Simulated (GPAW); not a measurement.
# CrB4 (Immm) in GPAW: equation of state with r2SCAN

Aim: the equation of state of CrB4 with r2SCAN.

Program: GPAW 26.7.0. These are calculated values, not measurements. Logs are shortened: lines on timing, memory, paths and dates and some standing lists are left out, and cuts for length are marked. The log counts tension as positive stress, the text compression.

**1. The structure**

Symmetry: Immm, No. 71, orthorhombic system. The conventional cell has a = 2.872 Å, b = 4.748 Å, c = 5.486 Å, α = 90.00°, β = 90.00°, γ = 90.00°. Around Cr (site symmetry mmm) lie 12 B at 2.10 to 2.22 Å. B (site symmetry m) has 4 B at 1.71 to 1.85 Å as nearest neighbours.

**2. Equation of state, r2SCAN, collinear spin, ferromagnetic start**

File run.py:

```python
from ase import Atoms
from ase.eos import EquationOfState
from ase.io import Trajectory
from ase.units import GPa
from ase.parallel import parprint
from gpaw import GPAW, PW

atoms = Atoms(['Cr', 'B', 'B', 'B', 'B'],
              cell=[[-1.43585, 2.3741, 2.7428],
                    [1.43585, -2.3741, 2.7428],
                    [1.43585, 2.3741, -2.7428]],
              scaled_positions=[[0.0, 0.0, 0.0],
                                [0.5374, 0.3441, 0.1933],
                                [0.4626, 0.6559, 0.8067],
                                [0.8492, 0.6559, 0.1933],
                                [0.1508, 0.3441, 0.8067]],
              pbc=True)
atoms.set_initial_magnetic_moments([3.0, 0.0, 0.0, 0.0, 0.0])

traj = Trajectory('eos.traj', 'w')
volumes, energies = [], []
for x in [0.94, 0.96, 0.98, 1.0, 1.02, 1.04, 1.06]:
    a = atoms.copy()
    a.set_cell(atoms.cell * x**(1 / 3), scale_atoms=True)
    calc = GPAW(mode=PW(800),
                xc='MGGA_X_R2SCAN+MGGA_C_R2SCAN',
                kpts={'size': (7, 7, 7), 'gamma': True},
                occupations={'name': 'fermi-dirac', 'width': 0.05},
                nbands=22,
                convergence={'density': 1e-05, 'energy': 1e-05},
                maxiter=150,
                txt=f'eos-{x:.2f}.txt')
    a.calc = calc
    energies.append(a.get_potential_energy(force_consistent=True))
    volumes.append(a.get_volume())
    p = -a.get_stress()[:3].mean() / GPa
    calc.write(f'eos-{x:.2f}.gpw')
    traj.write(a)
    parprint(f'{x:.2f} {volumes[-1]:10.4f} A^3 {energies[-1]:14.6f} eV {p:9.3f} GPa', flush=True)

v0, e0, B = EquationOfState(volumes, energies, eos='birchmurnaghan').fit()
parprint(f'V0 = {v0:.4f} A^3, E0 = {e0:.6f} eV, B0 = {B / GPa:.2f} GPa')
```

Potentials or basis: GPAW PAW data sets (gpaw-data 1.2.1), pw.

Command:

```console
$ OMP_NUM_THREADS=1 mpirun -n 4 gpaw python run.py
```

The program printed:

```text
__  _  _
 | _ |_)|_||  |
 |__||  | ||/\| - 26.7.0

Input parameters:
  mode=PW(ecut=800.0),
  convergence={'density': 1e-05, 'energy': 1e-05},
  kpts=MonkhorstPack(size=(7, 7, 7), gamma=True),
  maxiter=150,
  nbands=22,
  occupations=Occupations(name='fermi-dirac', width=0.05),
  xc=XC(name='MGGA_X_R2SCAN+MGGA_C_R2SCAN')

Diagonalizing LCAO Hamiltonian
Converting LCAO to pw mode

       B

       B
           B

       Cr  B

Atoms  # Å, Bohr magnetons
|   | symbol |        x |        y |         z |    initial magnetic moments |
|---|--------|----------|----------|-----------|-----------------------------|
| 0 |     Cr | 0.000000 | 0.000000 |  0.000000 | ( 0.0000,  0.0000,  3.0000) |
| 1 |      B | 0.000000 | 0.899091 |  1.849062 | ( 0.0000,  0.0000,  0.0000) |
| 2 |      B | 1.406539 | 1.426545 |  0.837747 | ( 0.0000,  0.0000,  0.0000) |
| 3 |      B | 0.000000 | 0.899091 |  3.524556 | ( 0.0000,  0.0000,  0.0000) |
| 4 |      B | 1.406539 | 1.426545 | -0.837747 | ( 0.0000,  0.0000,  0.0000) |

Unit cell  # Å
| periodic |         x |         y |         z |  lengths |     angles |
|----------|-----------|-----------|-----------|----------|------------|
|      yes | -1.406539 |  2.325635 |  2.686809 | 3.821763 | 136.811160 |
|      yes |  1.406539 | -2.325635 |  2.686809 | 3.821763 | 105.034257 |
|      yes |  1.406539 |  2.325635 | -2.686809 | 3.821763 |  90.659003 |

Number of symmetries: 8
Symmetry operations  # r_c * U_cc + t_c -> r_c
|   | kind |            matrix            |
|---|------|------------------------------|
| 0 |  σ   |  1, 1, 1,  0, 0,-1,  0,-1, 0 |
| 1 |  E   |  1, 0, 0,  0, 1, 0,  0, 0, 1 |
| 2 |  C2  |  0, 1, 0,  1, 0, 0, -1,-1,-1 |
| 3 |  C2  |  0, 0, 1, -1,-1,-1,  1, 0, 0 |
| 4 |  σ   |  0, 0,-1,  1, 1, 1, -1, 0, 0 |
| 5 |  σ   |  0,-1, 0, -1, 0, 0,  1, 1, 1 |
| 6 |  i   | -1, 0, 0,  0,-1, 0,  0, 0,-1 |
| 7 |  C2  | -1,-1,-1,  0, 0, 1,  0, 1, 0 |

BZ-sampling:
  Number of BZ points: 343
  Number of IBZ points: 64

  Monkhorst-Pack size: [7, 7, 7]
  Monkhorst-Pack shift: [0, 0, 0]

K-points  # in reciprocal-cell coordinates
|     |                                coordinates |     weight |
|-----|--------------------------------------------|------------|
|   0 | (  0.00000000,   0.00000000,   0.00000000) | 0.00291545 |
|   1 | (  0.14285714,  -0.14285714,  -0.14285714) | 0.00583090 |
|   2 | (  0.14285714,  -0.14285714,   0.00000000) | 0.01166181 |
|   3 | (  0.14285714,  -0.14285714,   0.14285714) | 0.00583090 |
|   4 | (  0.14285714,   0.00000000,  -0.14285714) | 0.01166181 |
|   5 | (  0.14285714,   0.00000000,   0.00000000) | 0.01166181 |
|   6 | (  0.14285714,   0.14285714,  -0.14285714) | 0.00583090 |
|   7 | (  0.28571429,  -0.28571429,  -0.28571429) | 0.00583090 |
|   8 | (  0.28571429,  -0.28571429,  -0.14285714) | 0.01166181 |
|   9 | (  0.28571429,  -0.28571429,   0.00000000) | 0.01166181 |
| ... |                                            |            |
|  63 | (  0.42857143,   0.42857143,   0.42857143) | 0.02332362 |

Plane wave coefficients: 1820
Cutoff: 800.0 eV

Spin-components: 2 (collinear spins)
Bands:           22
Projectors:      26
Spin-degeneracy: 1
Datatype:        complex128

Parallelization:
  kpt:    4
  domain: 1
  band:   1

Density:
  Valence electrons: 18.0
  Components: 2
  Grid points: [25 25 25]
  Charge: 0.0  # |e|

Potential:
  Grid points: [25 25 25]

species:
  Cr:
    name:    Chromium
    Z:       24.0
    valence: 6
    core:    18
    charge:  0.0  # [|e|]
    compensation charges:
      type: gauss
      rc: 0.35  # [Å]
      lmax: 2
    cutoffs:
      filter: 2.14  # [Å]
      core: 3.04  # [Å]
    projectors
    | kind |    occ | energy [eV] | rcut [Å] |
    |------|--------|-------------|----------|
    |   4s |  1.000 |      -4.007 |    1.164 |
    |   4p |  0.000 |      -0.989 |    1.217 |
    |   3d |  5.000 |      -2.913 |    1.111 |
    |    s |        |      23.205 |    1.164 |
    |    p |        |      26.223 |    1.217 |
    |    d |        |      24.299 |    1.111 |

    Using partial waves for Cr as LCAO basis

  B:
    name:    Boron
    Z:       5.0
    valence: 3
    core:    2
    charge:  0.0  # [|e|]
    compensation charges:
      type: gauss
      rc: 0.20  # [Å]
      lmax: 2
    cutoffs:
      filter: 1.14  # [Å]
      core: 1.38  # [Å]
    projectors
    | kind |    occ | energy [eV] | rcut [Å] |
    |------|--------|-------------|----------|
    |   2s |  2.000 |      -9.443 |    0.635 |
    |   2p |  1.000 |      -3.606 |    0.635 |
    |    s |        |      17.768 |    0.635 |
    |    p |        |      23.605 |    0.635 |
    |    d |        |       0.000 |    0.635 |

    Using partial waves for B as LCAO basis

Reference energy: -31260.335719  # eV

eigensolver:
  PPCG
  Converge bands: occupied
  niter=2

density mixing:
  MSR1-Mixer
  Pratt-step length: 0.05
  Maximum mixing coefficient: 0.75
  Old densities: 10
  SVD Regularization: 0.005
  Good broyden scale: 1.0
  Trust region scale: 1.0
  Backstep threshold: 4.0
  History deletion threshold: 6.0
  Fourier metric: weight=20.0, sigma=0.015

occupation numbers:
  Fermi-Dirac:
    width: 0.0500  # eV

poisson solver:
  ecut: 6400.0  # eV

xc functional:
  name: MGGA_X_R2SCAN+MGGA_C_R2SCAN with 2 nearest neighbor stencil

convergence criteria:
- Maximum integral of absolute [dens]ity change: 1e-05 electrons / valence electron
- Maximum [total energy] change in last 3 cyles: 1e-05 eV / valence electron
- Maximum integral of absolute [eigenst]ate change: 4e-08 eV^2 / valence electron
maximum number of iterations: 150

SCF iterations
|iter     | |      energy | eigst |  dens |  magmom |
|---------|-|-------------|-------|-------|---------|
|iter:   1| |  -45.510065 | +0.37 |       |  +2.9918|
|iter:   2| |  -43.947626 | -1.04 | -0.58 |  +2.8799|
|iter:   3| |  -44.417385 | -1.54 | -0.63 |  +2.0440|
|iter:   4| |  -44.790064 | -1.49 | -0.79 |  +0.8380|
|iter:   5| |  -44.782559 | -2.13 | -1.13 |  +0.4392|
|iter:   6| |  -44.886420 | -2.66 | -1.45 |  +0.0472|
|iter:   7| |  -44.915411 | -2.94 | -1.60 |  -0.0916|
|iter:   8| |  -44.918802 | -3.89 | -1.94 |  -0.0377|
|iter:   9| |  -44.920149 | -4.12 | -2.36 |  -0.0081|
|iter:  10| |  -44.920318 | -5.07 | -3.00 |  -0.0001|
|iter:  11| |  -44.920347 | -5.66 | -3.43 |  +0.0004|
|iter:  12| |  -44.920352c| -6.35 | -3.87 |  -0.0001|
|iter:  13| |  -44.920352c| -7.49c| -4.45 |  -0.0001|
|iter:  14| |  -44.920352c| -7.71c| -4.95 |  -0.0000|
|iter:  15| |  -44.920352c| -8.50c| -5.56c|  -0.0000|

Converged in 15 steps
Energy contributions relative to reference atoms: (reference = -31260.335719)

Energy contributions:
  Kinetic:          17.290833
  Coulomb:         -16.511239
  Zero:              0.322378
  External:          0.000000
  Xc:              -46.020598
  Entropy:          -0.003452
  Spinorbit:         0.000000
  ----------------------------
  Free energy:     -44.922078
  Extrapolated:    -44.920352

dipole moment: (-3.476757, -5.748629, -6.641396)  # |e|*Ang

Total magnetic moment: (0.000000, 0.000000, -0.000009)

Local magnetic moments
|        x |        y |         z |
|----------|----------|-----------|
| 0.000000 | 0.000000 | -0.000005 |  # Cr   0
| 0.000000 | 0.000000 | -0.000001 |  # B    1
| 0.000000 | 0.000000 | -0.000001 |  # B    2
| 0.000000 | 0.000000 | -0.000001 |  # B    3
| 0.000000 | 0.000000 | -0.000001 |  # B    4

Fermi level: 11.427
Eigenvalues  # (at kpt = [0.000, 0.000, 0.000])
| band index |      eig [eV] | occ [0-1] |      eig [eV] | occ [0-1] |
|------------|---------------|-----------|---------------|-----------|
|          0 |        -4.611 |     1.000 |        -4.611 |     1.000 |
|          1 |         2.579 |     1.000 |         2.579 |     1.000 |
|          2 |         4.871 |     1.000 |         4.871 |     1.000 |
|          3 |         5.775 |     1.000 |         5.775 |     1.000 |
|          4 |         5.916 |     1.000 |         5.916 |     1.000 |
|          5 |         6.405 |     1.000 |         6.405 |     1.000 |
[... 9 lines left out ...]
|         15 |        18.164 |     0.000 |        18.164 |     0.000 |
|         16 |        19.567 |     0.000 |        19.567 |     0.000 |
|        ... |               |           |               |           |
|         21 |        23.954 |     0.000 |        23.954 |     0.000 |

No gap
No difference between direct/indirect transitions

Stress tensor  # eV/Ang^3
|         x |         y |         z |
|-----------|-----------|-----------|
| -0.053583 |  0.000000 |  0.000000 |
|  0.000000 | -0.091499 |  0.000000 |
|  0.000000 |  0.000000 | -0.133646 |

# Writing to eos-0.94.gpw (mode='')
```

stdout:

```text
0.94    35.1552 A^3     -44.922078 eV    14.886 GPa
0.96    35.9032 A^3     -44.976709 eV     7.699 GPa
0.98    36.6512 A^3     -44.999517 eV     1.210 GPa
1.00    37.3992 A^3     -44.993412 eV    -4.651 GPa
1.02    38.1472 A^3     -44.961269 eV    -9.947 GPa
1.04    38.8952 A^3     -44.905555 eV   -14.733 GPa
1.06    39.6431 A^3     -44.828569 eV   -19.058 GPa
V0 = 36.8578 A^3, E0 = -45.000571 eV, B0 = 295.67 GPa
```

eos-0.98.txt:

```text
SCF iterations
|iter     | |      energy | eigst |  dens |  magmom |
|---------|-|-------------|-------|-------|---------|
|iter:   1| |  -45.574320 | +0.35 |       |  +2.9918|
|iter:   2| |  -44.033925 | -1.02 | -0.59 |  +2.8827|
|iter:   3| |  -44.465223 | -1.61 | -0.64 |  +2.1280|
|iter:   4| |  -44.783731 | -1.60 | -0.79 |  +1.0190|
|iter:   5| |  -44.833246 | -2.19 | -1.16 |  +0.5642|
[... 60 lines left out ...]
|        ... |               |           |               |           |
|         21 |        23.031 |     0.000 |        23.031 |     0.000 |

No gap
No difference between direct/indirect transitions

Stress tensor  # eV/Ang^3
|        x |         y |         z |
|----------|-----------|-----------|
| 0.013922 |  0.000000 |  0.000000 |
| 0.000000 | -0.014068 |  0.000000 |
| 0.000000 |  0.000000 | -0.022513 |

# Writing to eos-0.98.gpw (mode='')
```

It took 17 min on 4 MPI ranks of Arm Neoverse V2, shared host; peak memory 0.7 GiB.

Results:

* Equilibrium volume: 7.37 Å³/atom (rough: see the caveat)
* Bulk modulus at fixed shape and positions: 296 GPa (rough)

Energy against volume, from the lowest point:
| volume (Å³/atom) | energy (meV/atom) |
| --- | --- |
| 7.031 | 15.49 |
| 7.181 | 4.56 |
| 7.330 | 0.00 |
| 7.480 | 1.22 |
| 7.629 | 7.65 |
| 7.779 | 18.79 |
| 7.929 | 34.19 |

Caveat: the k mesh is coarse (spacing up to 0.37 Å⁻¹), so the values aren't converged; the cell was scaled at fixed shape and fractional positions, which overstates the stiffness of a crystal with free parameters, most of all of layers and chains; the PAW data sets were made with another functional, which shifts forces and pressure a little.
